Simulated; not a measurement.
## CaC2: the effect of functional

CaC2:

```
Ca C
1.0
    -1.93430    1.93430    3.20211
     1.93430   -1.93430    3.20211
     1.93430    1.93430   -3.20211
Ca C
1 2
Direct
  0.00000 0.00000 0.00000
  0.40211 0.40211 0.00000
  0.59789 0.59789 0.00000
```

The cell comes from a database or a generator and needn't be the stable form of this composition.

Alike in all runs:

| Quantity | Value |
| --- | --- |
| Program | unnamed code |
| Task | equation of state |
| Potentials or basis | built-in PAW |
| k mesh | 10 × 10 × 10 |
| Occupations | fermi-dirac, width 0.05 eV |
| Spin | no spin polarisation |

**Question.** One run gave: V0 of scaled cells 15.74 Å³/atom; B0 97 GPa. Which functional did it use?
A. PBEsol
B. r2SCAN
C. LDA

**Answer.** A.

```tsv
functional	cutoff	V0 of scaled cells (Å³/atom)	B0 (GPa)
LDA	420 eV	15.25	105
PBEsol	420 eV	15.74	97
r2SCAN	500 eV	15.91	99
```

Caveats: the cell was scaled at fixed shape and fractional positions, which overstates the stiffness of a crystal with free parameters, most of all of layers and chains; the PAW data sets come from PBE, with cores solved anew for the run's functional, which leaves a small shift of forces and pressure.

Not every run made on this cell is shown here.

Wall-clock times with 3 atoms in the input: PBEsol equation of state, 17 s on 2 threads of AMD EPYC 7R43 (Zen 3); LDA equation of state, 29 s on one thread of Intel Xeon at 2.3 GHz; r2SCAN equation of state, 2.4 min on 2 threads of Intel Xeon at 2.5 GHz (Skylake/Cascade Lake). This isn't a like-for-like benchmark. The hosts were shared, and the program was a development build.
